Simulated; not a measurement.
## Deforming TiAgHg2

```xyz
4
Lattice="4.1500 0.0000 0.0000 0.0000 4.1500 0.0000 0.0000 0.0000 4.0600" Properties=species:S:1:pos:R:3 pbc="T T T"
Ti    2.0750    2.0750    0.0000
Ag    0.0000    0.0000    0.0000
Hg    0.0000    2.0750    2.0300
Hg    2.0750    0.0000    2.0300
```

Atom numbers follow the list: Ti1, Ag2, Hg3, Hg4.

The cell comes from COD entry 1509376, which wasn't checked; take it as a given geometry.

Spin polarisation is left out, and whether a magnetic state lies lower isn't shown here.

No spin–orbit coupling, which matters for the heavy atoms here.

Theory: DFT, PBEsol, all-electron LAPW, scalar-relativistic.

Settings: a Γ-centred 8×8×8 k mesh, Fermi–Dirac smearing of 0.03 eV, basis error target 1 meV/atom, no spin polarisation.

The unchanged cell is at 7.50 GPa.

In a metal, stresses and small energies carry noise from the k mesh.

x, y and z are the Cartesian axes of the cell as listed; fractional coordinates follow a strain, and an engineering shear is twice the off-diagonal strain component.

Q: One change gave: energy change +5 meV/atom; stress change (xx, yy, zz, yz, xz, xy) 0.18, 0.18, 0.18, -1.40, -1.40, -1.33 GPa, compression positive. Which change was it?
A. equal xy, yz and zx engineering shear strains of -2 %
B. equal xy, yz and zx engineering shear strains of +2 %
C. equal xy, yz and zx engineering shear strains of +1 %
D. equal xy, yz and zx engineering shear strains of -1 %

A: B. For equal xy, yz and zx engineering shear strains of -2 %: energy change +5 meV/atom; stress change (xx, yy, zz, yz, xz, xy) 0.18, 0.18, 0.17, 1.35, 1.35, 1.29 GPa, compression positive. For equal xy, yz and zx engineering shear strains of -1 %: energy change +1 meV/atom; stress change (xx, yy, zz, yz, xz, xy) 0.05, 0.05, 0.04, 0.69, 0.69, 0.65 GPa, compression positive. For equal xy, yz and zx engineering shear strains of +1 %: energy change +1 meV/atom; stress change (xx, yy, zz, yz, xz, xy) 0.05, 0.05, 0.05, -0.70, -0.70, -0.66 GPa, compression positive.

Cost: 5 timed runs behind this (inputs of 4 atoms) took 3.5 to 6.1 min of wall time each (median 3.5 min), on one thread of AMD EPYC 7R43 (Zen 3) or Arm Neoverse V2. Launch command: `dft run input.yaml --threads 1 --pin off --max-ram 4096MiB --backend cpu --events-out ev --progress --plain --runs-dir out`. The hosts were shared, so the times are rough. The program was a development build.
